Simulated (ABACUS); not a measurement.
Input of an ABACUS 3.10.1 run:

INPUT

```
INPUT_PARAMETERS
suffix              SiC
calculation         nscf
basis_type          pw
pseudo_dir          ./
symmetry            -1
dft_functional      revpbe
ecutwfc             82.0
pseudo_rcut         10
nspin               1
nbands              14
ks_solver           dav
smearing_method     fd
smearing_sigma      0.00367493
scf_thr             1e-08
scf_nmax            100
mixing_type         broyden
mixing_beta         0.7
init_chg            file
pw_diag_thr         1e-07
out_band            1
kpar                4
```

Contents of STRU:

```
ATOMIC_SPECIES
Si 28.0850 14_Si_4_1.9_1.9_pbe_n_v1.0.upf
C 12.0110 06_C_4_1.2_1.2_pbe_n_v1.0.upf

LATTICE_CONSTANT
1.8897261246

LATTICE_VECTORS
0.0000000000 2.1790000000 2.1790000000
2.1790000000 0.0000000000 2.1790000000
2.1790000000 2.1790000000 0.0000000000

ATOMIC_POSITIONS
Direct

Si
0.0
1
0.0000000000 0.0000000000 0.0000000000 1 1 1

C
0.0
1
0.7500000000 0.7500000000 0.7500000000 1 1 1
```

File KPT:

```
K_POINTS
12
Line
0.00000000 0.00000000 0.00000000 10 // G
0.50000000 0.00000000 0.50000000 10 // X
0.50000000 0.25000000 0.75000000 10 // W
0.37500000 0.37500000 0.75000000 10 // K
0.00000000 0.00000000 0.00000000 10 // G
0.50000000 0.50000000 0.50000000 10 // L
0.62500000 0.25000000 0.62500000 10 // U
0.50000000 0.25000000 0.75000000 10 // W
0.50000000 0.50000000 0.50000000 10 // L
0.37500000 0.37500000 0.75000000 1 // K
0.62500000 0.25000000 0.62500000 10 // U
0.50000000 0.00000000 0.50000000 1 // X
```

Potentials or basis: SPMS ONCV 1.0 PBE, plane waves.

Command:

```bash
$ OMP_NUM_THREADS=1 mpirun -np 4 abacus > log
```

**Question.** Predict the band gap along the path.

**Answer.** 1.40 eV, indirect (least direct gap 4.59 eV).

Levels at the corners of the path, in eV from the Fermi level:
| point | band 2 | band 3 | band 4 | band 5 | band 6 | band 7 |
| --- | --- | --- | --- | --- | --- | --- |
| Γ | -0.71 | -0.71 | -0.71 | 5.55 | 6.61 | 6.61 |
| X | -8.50 | -3.89 | -3.89 | 0.69 | 3.67 | 13.31 |
| W | -7.73 | -5.68 | -5.38 | 4.54 | 8.75 | 8.75 |
| K | -7.98 | -6.23 | -3.30 | 2.44 | 7.10 | 11.14 |
| Γ | -0.71 | -0.71 | -0.71 | 5.55 | 6.61 | 6.61 |
| L | -9.23 | -1.76 | -1.76 | 4.75 | 6.55 | 6.55 |
| U | -7.98 | -6.23 | -3.30 | 2.44 | 7.10 | 11.14 |
| W | -7.73 | -5.68 | -5.38 | 4.54 | 8.75 | 8.75 |
| L | -9.23 | -1.76 | -1.76 | 4.75 | 6.55 | 6.55 |
| K | -7.98 | -6.23 | -3.30 | 2.44 | 7.10 | 11.14 |
| U | -7.98 | -6.23 | -3.30 | 2.44 | 7.10 | 11.14 |
| X | -8.50 | -3.89 | -3.89 | 0.69 | 3.67 | 13.31 |

Caveat: the density is read from an earlier self-consistent run, whose mesh may be coarse.

**Measured values to compare with.**

“Insight into the structural, elastic and electronic properties of a new orthorhombic 6O-SiC polytype”, 2020, pmc:7200658 quotes, for a bulk crystal of SiC: band gap 2.4 eV (indirect).

Against the measured gap of SiC, 2.4 eV (indirect; quoted in “Insight into the structural, elastic and electronic properties of a new orthorhombic 6O-SiC polytype”, 2020, pmc:7200658), the calculated 1.40 eV is off by -1.00 eV. The value is that of revPBE, without temperature or zero-point motion. Semilocal functionals fall short of measured gaps as a rule.

The ABACUS run behind this (2 atoms in its input, one SCF iteration) needed 6.2 s on 4 MPI ranks of Intel Xeon Platinum 8259CL (Skylake/Cascade Lake). The host was shared with other jobs.
